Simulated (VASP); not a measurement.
Here is a VASP 6.6.1 calculation.

Contents of INCAR:

```
PREC     = Accurate       # precision mode
ENCUT    = 520            # plane-wave cutoff, eV
EDIFF    = 1E-6           # SCF threshold, eV
ISMEAR   = 0              # smearing method
SIGMA    = 0.1            # smearing width, eV
LREAL    = False          # projectors in reciprocal space
LASPH    = True           # aspherical terms in the spheres
NELM     = 100            # most SCF steps
ALGO     = Fast           # electronic algorithm
ISIF     = 2              # what is computed and relaxed
LWAVE    = False          # write WAVECAR
LCHARG   = False          # write CHGCAR
GGA      = PE             # functional
IVDW     = 12             # dispersion correction
NBANDS   = 44             # bands
```

The input KPOINTS:

```
Automatic mesh
0
Gamma
  12 12 4
```

POSCAR

```
TiAs
1.0
    3.5908529287      0.0000000000      0.0000000000
   -1.7954264644      3.1097698575      0.0000000000
    0.0000000000      0.0000000000     11.9550080287
Ti As
4 4
Direct
    0.3333333333      0.6666666667      0.1173484809
    0.6666666667      0.3333333333      0.6173484809
    0.6666666667      0.3333333333      0.8826515191
    0.3333333333      0.6666666667      0.3826515191
    0.0000000000      0.0000000000      0.0000000000
    0.0000000000      0.0000000000      0.5000000000
    0.3333333333      0.6666666667      0.7500000000
    0.6666666667      0.3333333333      0.2500000000
```

Potentials or basis: VASP PAW PBE potentials, release 64 (Ti_sv, As).

The run is started by

```bash
$ cat potpaw_PBE.64/Ti_sv/POTCAR potpaw_PBE.64/As/POTCAR > POTCAR
$ mpirun -np 1 vasp_std > vasp.out
```

What does it give for the dispersion energy per atom?

-0.584 eV.

What does it give for the largest force?

0.010 eV/Å.

Forces in eV/Å, atoms in the order of the input:
```
Ti   0.000  0.000  0.010
Ti   0.000  0.000  0.010
Ti   0.000  0.000 -0.010
Ti   0.000  0.000 -0.010
As   0.000  0.000  0.000
As   0.000  0.000  0.000
As   0.000  0.000  0.000
As   0.000  0.000  0.000
```

The PBE+D3(BJ) single point behind this (8 atoms in its input) took 13 min on one MPI rank of AMD EPYC 9R45 (Zen 5). The host was shared with other jobs, which can slow a run.
